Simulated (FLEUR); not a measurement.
# PtAu in FLEUR: convergence with dVac added

Aim: find how far dVac added must go before the results for PtAu settle, at PBE. This setting moves, with any that are tied to it; all else stays.

All numbers are computed with FLEUR MaX-R8.1 (later development tree); they aren't measurements. Logs are shortened: lines on timing, memory, paths and dates and some standing lists are left out, and cuts for length are marked.

## Step 1: The structure

The cell holds a slab with vacuum, 6 atoms: a = 2.819 Å, b = 2.819 Å, c = 26.884 Å, α = 90.00°, β = 90.00°, γ = 120.00°.

## Step 2: With dVac added 0.01

inp.xml

```xml
<?xml version="1.0" encoding="UTF-8" standalone="no"?>
<fleurInput fleurInputVersion="0.39">
   <comment>
      PtAu                                                                                                
   </comment>
   <calculationSetup>
      <cutoffs Kmax="4.1" Gmax="12.7" GmaxXC="12.7" numbands="0"/>
      <scfLoop itmax="90" minDistance="0.0001" maxIterBroyd="40" imix="Anderson" alpha="0.05" precondParam="0.0" spinf="2.0" sdNocoIR="T"/>
      <coreElectrons ctail="T" frcor="F" kcrel="0" coretail_lmax="0"/>
      <xcFunctional name="pbe" relativisticCorrections="F"/>
      <magnetism jspins="1"/>
      <soc l_soc="F" theta="0.0" phi="0.0" spav="F"/>
      <expertModes spex="0" secvar="F"/>
      <geometryOptimization l_f="T" forcealpha="1.0" forcemix="BFGS" epsdisp="0.0005" epsforce="0.0002"/>
      <ldaU l_linMix="F" mixParam="0.05" spinf="1.0"/>
   </calculationSetup>
   <cell>
      <bzIntegration valenceElectrons="111.0" mode="hist" fermiSmearingEnergy="0.00183747">
         <kPointListSelection listName="default-1"/>
         <!-- k-points included here -->
         <xi:include xmlns:xi="http://www.w3.org/2001/XInclude" href="kpts.xml"> </xi:include>
      </bzIntegration>
      <!-- symmetry operations included here -->
      <xi:include xmlns:xi="http://www.w3.org/2001/XInclude" href="sym.xml"> </xi:include>
      <filmLattice scale="1.0" dVac="28.07" dTilda="30.57">
         <bravaisMatrixFilm>
            <row-1>    5.3276965974227108     0.0000000000000000</row-1>
            <row-2>   -2.6638482987113554     4.6139205970346566</row-2>
         </bravaisMatrixFilm>
         <vacuumEnergyParameters vacuum="1" spinUp="-.25" spinDown="-.25"/>
         <vacuumEnergyParameters vacuum="2" spinUp="-.25" spinDown="-.25"/>
      </filmLattice>
   </cell>
   <atomSpecies>
[... 26 lines left out ...]
         <lo type="SCLO" l="0" n="5" eDeriv="0"/>
         <lo type="SCLO" l="1" n="5" eDeriv="0"/>
         <lo type="SCLO" l="1" n="5" eDeriv="1"/>
         <lo type="SCLO" l="2" n="5" eDeriv="2"/>
         <lo type="SCLO" l="3" n="5" eDeriv="2"/>
      </species>
   </atomSpecies>
   <atomGroups>
      <atomGroup species="Platinum (Pt)">
         <filmPos label="                   1">1.000/3.000 -1.000/3.000 -11.2282936982</filmPos>
         <force calculate="T" relaxXYZ="TTT"/>
      </atomGroup>
      <atomGroup species="Gold (Au)">
         <filmPos label="                   2">-1.000/3.000 1.000/3.000 -6.7369762088</filmPos>
         <force calculate="T" relaxXYZ="TTT"/>
      </atomGroup>
      <atomGroup species="Platinum (Pt)">
         <filmPos label="                   3">.0000000000 .0000000000 -2.2456587193</filmPos>
         <force calculate="T" relaxXYZ="TTT"/>
      </atomGroup>
      <atomGroup species="Gold (Au)">
         <filmPos label="                   4">1.000/3.000 -1.000/3.000 2.2456587701</filmPos>
         <force calculate="T" relaxXYZ="TTT"/>
      </atomGroup>
      <atomGroup species="Platinum (Pt)">
         <filmPos label="                   5">-1.000/3.000 1.000/3.000 6.7369762596</filmPos>
         <force calculate="T" relaxXYZ="TTT"/>
      </atomGroup>
      <atomGroup species="Gold (Au)">
         <filmPos label="                   6">.0000000000 .0000000000 11.2282937490</filmPos>
         <force calculate="T" relaxXYZ="TTT"/>
      </atomGroup>
   </atomGroups>
   <output dos="F" band="F" slice="F">
      <checks vchk="F" cdinf="F"/>
      <bandDOS minEnergy="-.5*Htr" maxEnergy="0.5*Htr" sigma="0.015" storeEVData="T"/>
      <vacuumDOS vacdos="F" integ="F" star="F" nstars="0" locx1="0.0" locy1="0.0" locx2="0.0" locy2="0.0" nstm="0" tworkf="0.0"/>
      <unfoldingBand unfoldBand="F" supercellX="1" supercellY="1" supercellZ="1"/>
      <plotting iplot="0" polar="F">
         <plot TwoD="T" vec1="  1.0  0.0  0.0" vec2="  0.0  1.0  0.0" vec3="  0.0  0.0  1.0" zero="  0.0  0.0 -0.5" file="plot"/>
      </plotting>
      <chargeDensitySlicing numkpt="0" minEigenval="0.0" maxEigenval="0.0" nnne="0" pallst="F"/>
      <specialOutput eonly="F"/>
      <moessbauerParams electricFieldGradient="T" isomerShift="T" coreHyperfine="T" valenceHyperfine="T"/>
      <magneticCircularDichroism mcd="F" energyLo="-10.0" energyUp="0.0"/>
   </output>
  <!-- We include the file relax.xml here to enable relaxations (see documentation) -->
  <xi:include xmlns:xi="http://www.w3.org/2001/XInclude" href="relax.xml"> <xi:fallback/> </xi:include>
</fleurInput>
```

slab.txt

```
PtAu
&input film=T /
2.8192956260  0.0000000000  0.0000000000
-1.4096478130  2.4415816329  0.0000000000
0.0000000000  0.0000000000  26.8835143118
1.8897261246
1.0 1.0 1.0

6
78 0.3333333333  0.6666666667  -11.2282936982
79 0.6666666667  0.3333333333  -6.7369762088
78 0.0000000000  0.0000000000  -2.2456587193
79 0.3333333333  0.6666666667  2.2456587701
78 0.6666666667  0.3333333333  6.7369762596
79 0.0000000000  0.0000000000  11.2282937490

&kpt div1=8 div2=8 div3=1 gamma=T /
```

Potentials or basis: all-electron, FLAPW.

On the command line:

```
> inpgen -f crystal.txt -profile fastHighL
> # inp.xml edited to the form shown
> mpirun -n 4 fleur_MPI -pe_per_kpt 1
```

Wall time 6.3 min (4 MPI ranks of Arm Neoverse V2, shared host).

Results:

- Free energy: -3060843.8959 eV
- Largest force: 0.288 eV/Å
- Band gap on the k mesh: none (metal or under the smearing width)
- Valence electrons inside the program's atomic spheres: Pt 16.01, 16.07, 16.08; Au 17.15, 17.10 (radii Pt 2.4, Au 2.4 bohr)
- Work function of the upper face: 5.52 eV
- Work function of the lower face: 5.85 eV

## Step 3: With dVac added 1

Changes to inp.xml since step 2:

```diff
@@ -24,3 +24,3 @@
       <xi:include xmlns:xi="http://www.w3.org/2001/XInclude" href="sym.xml"> </xi:include>
-      <filmLattice scale="1.0" dVac="28.07" dTilda="30.57">
+      <filmLattice scale="1.0" dVac="29.06" dTilda="31.56">
          <bravaisMatrixFilm>
```

slab.txt is that of step 2.

Potentials or basis: all-electron, FLAPW.

On the command line:

```
> inpgen -f crystal.txt -profile fastHighL
> # inp.xml edited to the form shown
> mpirun -n 4 fleur_MPI -pe_per_kpt 1
```

Wall time 4.9 min (4 MPI ranks of Arm Neoverse V2, shared host).

Results:

```
Free energy                                           : -3060843.9002 eV
Largest force                                         : 0.300 eV/Å
Band gap on the k mesh                                : none (metal or under the smearing width)
Valence electrons inside the program's atomic spheres : Pt 16.01, 16.07, 16.08; Au 17.15, 17.10 (radii Pt 2.4, Au 2.4 bohr)
Work function of the upper face                       : 5.52 eV
Work function of the lower face                       : 5.85 eV
```

## Step 4: With dVac added 2

Changes to inp.xml since step 3:

```diff
@@ -24,3 +24,3 @@
       <xi:include xmlns:xi="http://www.w3.org/2001/XInclude" href="sym.xml"> </xi:include>
-      <filmLattice scale="1.0" dVac="29.06" dTilda="31.56">
+      <filmLattice scale="1.0" dVac="30.06" dTilda="32.56">
          <bravaisMatrixFilm>
```

slab.txt is that of step 3.

On the command line:

```
> inpgen -f crystal.txt -profile fastHighL
> # inp.xml edited to the form shown
> mpirun -n 4 fleur_MPI -pe_per_kpt 1
```

Wall time 6.3 min (4 MPI ranks of Arm Neoverse V2, shared host).

What came out:

- Free energy: -3060843.8990 eV
- Largest force: 0.305 eV/Å
- Band gap on the k mesh: none (metal or under the smearing width)
- Valence electrons inside the program's atomic spheres: Pt 16.01, 16.07, 16.08; Au 17.15, 17.10 (radii Pt 2.4, Au 2.4 bohr)
- Work function of the upper face: 5.52 eV
- Work function of the lower face: 5.85 eV

## Step 5: With dVac added 4

Changes to inp.xml since step 4:

```diff
@@ -24,3 +24,3 @@
       <xi:include xmlns:xi="http://www.w3.org/2001/XInclude" href="sym.xml"> </xi:include>
-      <filmLattice scale="1.0" dVac="30.06" dTilda="32.56">
+      <filmLattice scale="1.0" dVac="32.06" dTilda="34.56">
          <bravaisMatrixFilm>
```

slab.txt is that of step 4.

Potentials or basis: all-electron, FLAPW.

On the command line:

```
> inpgen -f crystal.txt -profile fastHighL
> # inp.xml edited to the form shown
> mpirun -n 4 fleur_MPI -pe_per_kpt 1
```

Output:

```text
Welcome to FLEUR        (www.flapw.de)
      MaX-Release 8.1          (www.max-centre.eu)

 ========== k-point set info ==========
 Selected k-point list: default-1
 k-point list type: mesh
 8 x 8 x 1
 Number of k points: 10

 ------------Calculation Setup---------------------------
 Number of MPI-tasks      :            4
 Number of PE/node        :            4
 Number of OMP-threads    :            1
 Using exactly            1  PE per kpt
 k-points in parallel     :            4
 Using exactly            1  PE per kpt
 Using exactly            1  PE per kpt
 pe's per k-point         :            1
 No of k-point loops      :            2
 Info/Warning             : your k-point parallelism is not fully load-balanced
 Using exactly            1  PE per kpt
 Eigenvalue solver        :       lapack
 Number of basis functions:         1218
 Approximate size of matrices (H+S) per k-point:         0.044 GB
 --------------------------------------------------------
 Iteration:     1   Distance:      16.22751774 me/bohr^3
 Iteration:     2   Distance:      15.21640491 me/bohr^3
 Iteration:     3   Distance:      16.62750412 me/bohr^3
 Iteration:     4   Distance:      29.59565173 me/bohr^3
 Iteration:     5   Distance:      10.59377245 me/bohr^3
 Iteration:     6   Distance:       8.95488277 me/bohr^3
 Iteration:     7   Distance:       7.20065560 me/bohr^3
 Iteration:     8   Distance:       6.57133117 me/bohr^3
 Iteration:     9   Distance:       6.29589434 me/bohr^3
 Iteration:    10   Distance:       4.12813757 me/bohr^3
[... 16 lines left out ...]
 Iteration:    27   Distance:       0.05064402 me/bohr^3
 Iteration:    28   Distance:       0.01684229 me/bohr^3
 Iteration:    29   Distance:       0.00785372 me/bohr^3
 Iteration:    30   Distance:       0.01613261 me/bohr^3
 Iteration:    31   Distance:       0.00802967 me/bohr^3
 Iteration:    32   Distance:       0.00347863 me/bohr^3
 Iteration:    33   Distance:       0.00115970 me/bohr^3
 Iteration:    34   Distance:       0.00023860 me/bohr^3
 Iteration:    35   Distance:       0.00036526 me/bohr^3
 Iteration:    36   Distance:       0.00002762 me/bohr^3

 Reset of history

 ********************************************************************
 Run finished successfully
 Stop message:
   Structural relaxation: new displacements generated
 ********************************************************************
```

Wall time 5.5 min (4 MPI ranks of Arm Neoverse V2, shared host).

What came out:

- Free energy: -3060843.8971 eV
- Largest force: 0.297 eV/Å
- Band gap on the k mesh: none (metal or under the smearing width)
- Valence electrons inside the program's atomic spheres: Pt 16.01, 16.07, 16.08; Au 17.15, 17.10 (radii Pt 2.4, Au 2.4 bohr)
- Work function of the upper face: 5.52 eV
- Work function of the lower face: 5.85 eV

## Step 6: Result

```
dVac added  energy less the tightest run, at zero smearing (meV/atom)  largest force (eV/Å)  SCF cycles  CPU time (s)
      0.01                                                       0.19                 0.288          51          1500
         1                                                      -0.53                 0.300          38          1200
         2                                                      -0.33                 0.305          47          1500
         4                                                       0.00                 0.297          37          1300
```

Against the tightest run, the energy stays within 1 meV/atom from 0.01 on. Not settled before the last step: the largest force (to 0.005 eV/Å). The tightest run that finished is the yardstick and may itself not be fully converged.
